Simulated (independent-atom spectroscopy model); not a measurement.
Line intensities are computed for a thin foil, without absorption or detector efficiency. Only a fixed set of main lines is modelled (Kα, Kβ; from Sc Lℓ, Lη, Lα, Lβ1-4,6,15, Lγ1-3; from Gd Mα and Mβ, which are rough), and Siegbahn partners within 80 eV are merged at their weighted mean. Lines under 0.5 % are left out. Conditions: 60 keV beam, spectrum up to 10 keV.

Question: Which composition gives this spectrum?

```
energy (keV)  relative intensity
       0.811                 6.2
       0.831                 1.5
       0.929               100.0
       0.949                25.7
       1.022                 5.0
       1.204                 4.4
       1.245                 1.7
       1.379                98.8
       1.419                42.2
       1.490                 5.8
       3.313                88.7
       3.590                10.3
       8.041                70.5
       8.905                 9.4
```

In this model the signal per atom, relative to the largest, is 1.00 for the peak at 0.929, 0.988 for the peak at 1.379, 0.887 for the peak at 3.313.

A. K₃Cu₈Se₆
B. KCu₂Se₂
C. KCu₄Se₃
D. KCuSe

Answer: D. Assignments: 0.811 Cu Lℓ, 0.831 Cu Lη, 0.929 Cu Lα1,2, 0.949 Cu Lβ1, 1.022 Cu Lβ3,4, 1.204 Se Lℓ, 1.245 Se Lη, 1.379 Se Lα1,2, 1.419 Se Lβ1, 1.490 Se Lβ3,4, 3.313 K Kα1,2, 3.590 K Kβ1,3, 8.041 Cu Kα1,2, 8.905 Cu Kβ1,3. Intensity over signal per atom gives Cu 100.0/1.00 ≈ 100, Se 98.8/0.988 ≈ 100, K 88.7/0.887 ≈ 100, in the ratio 1 : 1 : 1.
